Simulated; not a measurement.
## Mechanical response of Ca (Fm-3m)

```
CELL_PARAMETERS angstrom
0.00000 2.78395 2.78395
2.78395 0.00000 2.78395
2.78395 2.78395 0.00000
ATOMIC_POSITIONS crystal
Ca 0.00000 0.00000 0.00000
```

The conventional cell has a = 5.568 Å, b = 5.568 Å, c = 5.568 Å, α = 90.00°, β = 90.00°, γ = 90.00°. Around Ca (atom 1) lie 12 Ca at 3.94 Å.

Level of theory, where no other is named: r²SCAN, all-electron LAPW, scalar-relativistic. k mesh 18×18×18, strains of ±0.005, Fermi-Dirac smearing of 0.100 eV, basis error target 1 meV/atom. The cell was relaxed by PAW under this functional.

The cell is cubic and carries a residual pressure of 0.00 GPa at this level. Each strain component that symmetry leaves independent is applied at ±0.005, the ions relax wherever a strain frees them, and the stress (tension positive, GPa) is read. Shears are engineering strains, γ = 2ε.

```
strain    size      σxx      σyy      σzz      σyz     σxz     σxy
    xx  -0.005  -0.1101  -0.0762  -0.0762   0.0000  0.0000  0.0000
    xx  +0.005   0.1155   0.0799   0.0799   0.0000  0.0000  0.0000
    yz  -0.005   0.0034   0.0026   0.0026  -0.0873  0.0000  0.0000
    yz  +0.005   0.0034   0.0026   0.0026   0.0873  0.0000  0.0000
```

A central difference gives one constant, for example C11 ≈ (0.1155 − (-0.1101))/(0.01) = 22.6 GPa; the program then imposes the crystal's symmetry on the whole matrix.

(1) What are the independent elastic constants?

(2) Do they meet the Born conditions?

(3) What moduli does a random aggregate of grains have?

(4) With the density of 1.542 g/cm³, how fast does sound travel, and what Debye temperature follows?

(5) How far do the constants move if PAW replaces LAPW in the same cell?

Answers

(1) C11 = 22.6, C12 = 15.6, C44 = 17.5 GPa.

(2) C11 − C12 = 6.9, C11 + 2C12 = 53.8 and C44 = 17.5 GPa must all be positive, so the crystal is elastically stable; that says nothing yet of its phonons.

(3) B = (C11 + 2C12)/3 = 17.9 GPa. G_V = (C11 − C12 + 3C44)/5 = 11.9 and G_R = 5(C11 − C12)C44/(4C44 + 3(C11 − C12)) = 6.7, so G_H = 9.3 GPa. Then E = 9BG/(3B + G) = 23.7 GPa, ν = (3B − 2G)/(6B + 2G) = 0.279 and B/G = 1.93, on the ductile side of Pugh's 1.75 (a rule of thumb).

(4) 

```
direction  slow (m/s)  middle (m/s)  fast (m/s)
    [100]        3365          3365        3824
    [110]        1500          3365        4868
    [111]        2297          2297        5169
```

The mean of v⁻³ over directions and branches gives v_m = 2600 m/s and θ_D = (ħ/k_B) v_m (6π²n)^(1/3) = 221 K, n being atoms per volume. Young's modulus spans 10 to 40 GPa over directions, and the universal anisotropy index is 3.88.

(5) 

| constant | LAPW (GPa) | PAW (GPa) | difference |
| --- | --- | --- | --- |
| C11 | 22.6 | 22.5 | -0.1 |
| C12 | 15.6 | 15.6 | 0.0 |
| C44 | 17.5 | 17.4 | -0.1 |

Caveats: responses of metals move with mesh and smearing; the frozen-core PAW files of the compared runs were fitted under PBE, their cores solved anew for this functional.

Cost: of two timed runs behind this (r2SCAN elastic-constant), the shorter needed 72 s of wall time and the longer 92 s, on one thread of Intel Xeon Platinum 8488C (Sapphire Rapids). Launch command: `dft run input.yaml --threads 1 --pin off --max-ram 2560MiB --backend cpu --events-out ev --progress --plain --runs-dir out`. The hosts were shared, and the program was a development build.
